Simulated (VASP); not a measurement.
A run of VASP 6.6.1:

INCAR

```
SYSTEM = CeB2Rh3
  AGGAC = 1.0
  AGGAX = 1.0
  ALDAC = 0.0
  ALDAX = 1.0
  ALGO = Normal
  EDIFF = 1E-6
  EDIFFG = -0.005
  ENCUT = 600
  GGA = B5
  IBRION = 2
  ISIF = 3
  ISMEAR = -1
  ISPIN = 2
  LASPH = .True.
  LCHARG = .False.
  LMAXMIX = 6
  LORBIT = 11
  LREAL = .False.
  LWAVE = .False.
  MAGMOM = 1 0.6 0.6 0.6 0 0
  NELM = 120
  NSW = 60
  PREC = Accurate
  SIGMA = 0.05
```

KPOINTS

```
k-points
0
Gamma
  5 5 7
  0 0 0
```

File POSCAR:

```
CeB2Rh3
1.0
    5.4990000000      0.0000000000      0.0000000000
   -2.7495000000      4.7622736954      0.0000000000
    0.0000000000      0.0000000000      3.0850000000
Ce Rh B
1 3 2
Direct
    0.0000000000      0.0000000000      0.0000000000
    0.0000000000      0.5000000000      0.5000000000
    0.5000000000      0.5000000000      0.5000000000
    0.5000000000      0.0000000000      0.5000000000
    0.6666666667      0.3333333333      0.0000000000
    0.3333333333      0.6666666667      0.0000000000
```

Potentials or basis: VASP PAW PBE potentials, release 64 (Ce, Rh_pv, B).

The run is started by

```console
$ cat potpaw_PBE.64/Ce/POTCAR potpaw_PBE.64/Rh_pv/POTCAR potpaw_PBE.64/B/POTCAR > POTCAR
$ mpirun -np 1 vasp_std > vasp.out
```

Hardware: 1 thread of Intel(R) Xeon(R) 6975P-C (Granite Rapids), with other jobs on the host.

Question: Estimate the wall time of this run.

Answer: Run time: 23 min on 1 thread of Intel(R) Xeon(R) 6975P-C (Granite Rapids), with other jobs on the host, peak memory 0.39 GiB. Counts: scf iterations 149, k points 20, ion steps 9.
